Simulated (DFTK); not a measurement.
Input of a DFTK 0.8.2 run:

Contents of run.jl:

```julia
using DFTK
using PseudoPotentialData
using Unitful, UnitfulAtomic
using LinearAlgebra, Printf
include("save.jl")
disable_threading()

# lattice vectors are the columns
lattice = austrip(1u"Å") * [           0.0          2.179          2.179;
                    2.179            0.0          2.179;
                    2.179          2.179            0.0]
symbols   = [:Si, :C]
positions = [[0.0, 0.0, 0.0],
             [0.75, 0.75, 0.75]]
pseudopotentials = Dict(:C => "C.upf", :Si => "Si.upf")
elements = Dict(s => ElementPsp(s, pseudopotentials; rcut=10.0) for s in unique(symbols))
atoms    = [elements[s] for s in symbols]

build_model(lattice, positions; symmetries=true) =
    model_DFT(lattice, atoms, positions;
              functionals=[:gga_x_rpbe, :gga_c_pbe],
              temperature=austrip(0.05u"eV"),
              smearing=Smearing.FermiDirac(),
              symmetries)
Ecut  = 45.0  # hartree
kgrid = [10, 10, 10]
tol   = 1e-6
to_GPa = ustrip(uconvert(u"GPa", 1u"hartree/bohr^3"))

model = build_model(lattice, positions)
basis = PlaneWaveBasis(model; Ecut, kgrid)
display(basis)
scfres = self_consistent_field(basis;
                               tol,
                               nbandsalg=AdaptiveBands(model; n_bands_converge=9))
display(scfres.energies)
@printf "Fermi level: %.6f eV\n" ustrip(auconvert(u"eV", something(scfres.εF, NaN)))
forces = compute_forces_cart(scfres)
println("Forces (eV/Å)")
for (s, f) in zip(symbols, forces)
    @printf "%-3s %12.6f %12.6f %12.6f\n" s ustrip.(auconvert.(u"eV/Å", f))...
end
stress = compute_stresses_cart(scfres)
println("Stress (GPa)")
display(round.(stress * to_GPa; digits=4))
println("Levels at the first k-point (eV): ", round.(ustrip.(auconvert.(u"eV", scfres.eigenvalues[1][1:scfres.n_bands_converge])); digits=4))
save_scf!(scfres; forces, stress)
```

Potentials or basis: SG15 1.2 (PBE).

The run is started by

```bash
$ julia --threads=1 run.jl  # save.jl only writes the numbers to a file and isn't shown; printed stress counts tension as positive; times include loading and compiling
```

Q: What does it give for the band gap on the k mesh?

A: 1.45 eV, indirect (least direct gap 4.59 eV).

Q: What does it give for the pressure?

A: 4.0 GPa.

Caveat: the potentials were made for another functional, which shifts forces and pressure.

**What was measured.**

“Insight into the structural, elastic and electronic properties of a new orthorhombic 6O-SiC polytype”, 2020, pmc:7200658 quotes, for a bulk crystal of SiC: band gap 2.4 eV (indirect).

Measured gap of SiC: 2.4 eV (indirect; quoted in “Insight into the structural, elastic and electronic properties of a new orthorhombic 6O-SiC polytype”, 2020, pmc:7200658). This calculation gives 1.45 eV (-0.95 eV). The value is that of RPBE on a finite k mesh, which can miss the band edges, without temperature or zero-point motion. Semilocal functionals fall short of measured gaps as a rule.

Cost: the RPBE single point behind this (2 atoms in its input) needed 81 s (wall time) on one thread of AMD EPYC 9R45 (Zen 5). The host was shared, so the time is rough.
